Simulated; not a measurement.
# What strain does to LiTaO3 (R3c)

A 10-atom cell of LiTaO3 (R3c) from a materials database, relaxed with r2SCAN. Space group R3c (No. 161), trigonal; conventional cell a = 5.137 Å, c = 13.800 Å, 10.51 Å³ an atom. Li has 6 O at 2.04–2.28 Å; Ta has 6 O at 1.91–2.07 Å; O has 2 Ta at 1.91–2.07 Å and 2 Li at 2.04–2.28 Å.

The axes x, y and z are those of this cell:
```yaml
crystal:
  lattice:
    - [2.56827, 1.48279, 4.60008]
    - [-2.56827, 1.48279, 4.60008]
    - [0.00000, -2.96558, 4.60008]
  atoms:
    - { symbol: Li, position: [0.71724, 0.71724, 0.71724] }
    - { symbol: Li, position: [0.21724, 0.21724, 0.21724] }
    - { symbol: Ta, position: [0.00029, 0.00029, 0.00029] }
    - { symbol: Ta, position: [0.50029, 0.50029, 0.50029] }
    - { symbol: O, position: [0.77509, 0.38428, 0.13490] }
    - { symbol: O, position: [0.88428, 0.27509, 0.63490] }
    - { symbol: O, position: [0.63490, 0.88428, 0.27509] }
    - { symbol: O, position: [0.27509, 0.63490, 0.88428] }
    - { symbol: O, position: [0.38428, 0.13490, 0.77509] }
    - { symbol: O, position: [0.13490, 0.77509, 0.38428] }
```

Unstrained: With PBE the valence top lies at k = (0.146, 0.146, 0.177) and the conduction bottom at Γ, 3.916 eV higher; the smallest vertical gap, at Γ, is 3.941 eV. With r2SCAN the valence top lies at k = (0.146, 0.146, 0.177) and the conduction bottom at Γ, 4.355 eV higher; the smallest vertical gap, at Γ, is 4.381 eV. With HSE06 the valence top lies at k = (0.146, 0.146, 0.177) and the conduction bottom at Γ, 5.422 eV higher; the smallest vertical gap, at Γ, is 5.447 eV. Meshes: PBE 6×6×6, r2SCAN 6×6×6, HSE06 4×4×4. Strains are changes of length per length. After each strain the atoms were relaxed again with r2SCAN in this cell and within any symmetry left, so distortions that break it or need a larger cell weren't tested; points keep the names that they have in the unstrained zone. Calculated for a static, non-magnetic cell.

Changes of the least gap in eV (an overlap counts as a negative gap):
```tsv
strain	volume change (%)	space group	PBE	r2SCAN	HSE06	energy rise, r2SCAN (meV/atom)
isotropic -3.0 % on every length	-8.7	R3c	+0.304	+0.315	+0.339	39.8
isotropic -2.0 % on every length	-5.9	R3c	+0.218	+0.227	+0.245	17.2
isotropic -1.0 % on every length	-3.0	R3c	+0.095	+0.100	+0.107	4.2
isotropic +1.0 % on every length	+3.0	R3c	-0.071	-0.076	-0.083	3.8
isotropic +2.0 % on every length	+6.1	R3c	-0.121	-0.130	-0.143	14.5
isotropic +3.0 % on every length	+9.3	R3c	-0.148	-0.161	-0.178	30.8
```

Isotropic -3.0 % on every length. HSE06: the gap goes from 5.422 to 5.761 eV (+0.339 eV); the edges go from (0.146, 0.146, 0.177) → Γ to (0.130, 0.177, 0.177) → (0, 0.401, -0.401). Stress change with r2SCAN, compression positive: xx +14.25, yy +14.25, zz +16.38 GPa.

Isotropic -2.0 % on every length. HSE06: the gap goes from 5.422 to 5.667 eV (+0.245 eV); the edges go from (0.146, 0.146, 0.177) → Γ to (0.130, 0.177, 0.177) → (-0.062, -0.062, 0.021). Stress change with r2SCAN, compression positive: xx +8.87, yy +8.87, zz +10.35 GPa.

Isotropic -1.0 % on every length. HSE06: the gap goes from 5.422 to 5.529 eV (+0.107 eV); the edges go from (0.146, 0.146, 0.177) → Γ to (0.135, 0.177, 0.177) → (-0.036, -0.036, 0.010). Stress change with r2SCAN, compression positive: xx +4.14, yy +4.14, zz +4.87 GPa.

Isotropic +1.0 % on every length. HSE06: the gap goes from 5.422 to 5.339 eV (-0.083 eV); the edges go from (0.146, 0.146, 0.177) → Γ to (1/8, 0.146, 0.146) → Γ. Stress change with r2SCAN, compression positive: xx -3.48, yy -3.48, zz -4.22 GPa.

Isotropic +2.0 % on every length. HSE06: the gap goes from 5.422 to 5.279 eV (-0.143 eV); the edges go from (0.146, 0.146, 0.177) → Γ to (-0.115, -0.104, -0.104) → Γ. Stress change with r2SCAN, compression positive: xx -6.22, yy -6.22, zz -7.71 GPa.

Isotropic +3.0 % on every length. HSE06: the gap goes from 5.422 to 5.244 eV (-0.178 eV); the edges go from (0.146, 0.146, 0.177) → Γ to Γ → (-0.052, -0.052, 0.010). Stress change with r2SCAN, compression positive: xx -8.21, yy -8.21, zz -10.45 GPa.

No spin-orbit coupling is included; it can move band edges with weight on the heavy atoms by tenths of an eV.

Where an edge lies off the special points, it is a point of the mesh or the k point where a search put PBE's edge or least direct gap, reused for the other functionals, whose own edges may lie a little apart.

Coordinates of k points refer to the reciprocal vectors of the primitive cell of the runs.

The meshes of the hybrids are coarse, so their gaps aren't converged to the digits shown.

Wall times with 10 atoms in the input: PBE single point (7 runs), 5 to 7 s each on 2 threads; r2SCAN single point (7 runs), 11 to 13 s each on 2 threads; HSE06 single point (7 runs), 37 to 68 s each on one NVIDIA H100 GPU, with 2 threads. They ran on 2 threads of AMD EPYC 7R13 (Zen 3), plus one NVIDIA H100 GPU for 7 of the runs. This isn't a like-for-like benchmark. The hosts were shared, and the program was a development build.
